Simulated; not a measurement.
## CaSi2

Computed with an electronic-structure code (plane waves, PAW, 420 eV cutoff): PBE, scalar-relativistic, no spin polarisation, 10×10×8 k-mesh, Gaussian smearing of 0.05 eV; PAW files: the program's generated set soft_2.

```
Ca Si
1.0
     3.89328    0.00000    0.00000
    -1.94664    3.37168    0.00000
     0.00000    0.00000    4.93293
Ca Si
1 2
Direct
  0.00000 0.00000 0.00000
  0.33333 0.66667 0.41410
  0.66667 0.33333 0.58590
```

The chain of runs began from a cell as deposited in COD, expanded in volume. The relaxation kept the space group but changed the cell's proportions, one axis by 4 % at equal volume, so the results may not describe the measured structure. The database's entry of this formula in the relaxed cell's space group, P-3m1, has axes of 3.850 × 3.850 × 5.200 Å and 22.25 Å³/atom (1990), the relaxed one 3.893 × 3.893 × 4.933 Å and 21.58.

The cell is relaxed to zero pressure at this level.

Path: Γ–M–K–Γ–A–L–H–A | L–M | H–K, with Γ = (0.000, 0.000, 0.000), M = (0.500, 0.000, 0.000), K = (0.333, 0.333, 0.000), A = (0.000, 0.000, 0.500), L = (0.500, 0.000, 0.500), H = (0.333, 0.333, 0.500) in reciprocal vectors of the calculation's cell.

Problem. Is it a metal or an insulator, and if it has a gap, where are the band edges on this path?

Solution. A metal: bands cross the Fermi level.

Levels between -3 and 5 eV from the Fermi level at the path's named points:
| point | below E_F (eV) | above E_F (eV) |
| --- | --- | --- |
| Γ | -2.08 -1.64 -1.64 | 1.12 2.01 2.01 3.16 3.16 3.23 3.44 3.44 |
| M | -2.94 -0.81 -0.48 | 1.22 1.85 1.88 4.54 4.78 |
| K | -2.07 -2.07 | 1.53 1.53 2.74 3.35 4.72 4.72 |
| A | -1.34 -1.34 | 0.81 0.81 1.31 1.81 1.92 2.33 2.33 |
| L | -2.63 | 0.32 2.00 2.75 3.65 4.09 4.62 4.99 |
| H | -2.63 -2.63 | 0.64 2.96 2.96 4.12 4.21 4.21 |

The PBE single point behind this (3 atoms in its input) took 12 s of wall time on 4 threads of Arm Neoverse V2, with a peak memory of 0.46 GiB. Command: `dft run input.yaml --threads 4 --pin off --max-ram 7168MiB --backend cpu --events-out ev --progress --plain --runs-dir out`. The host was shared with other jobs. The program was a development build.
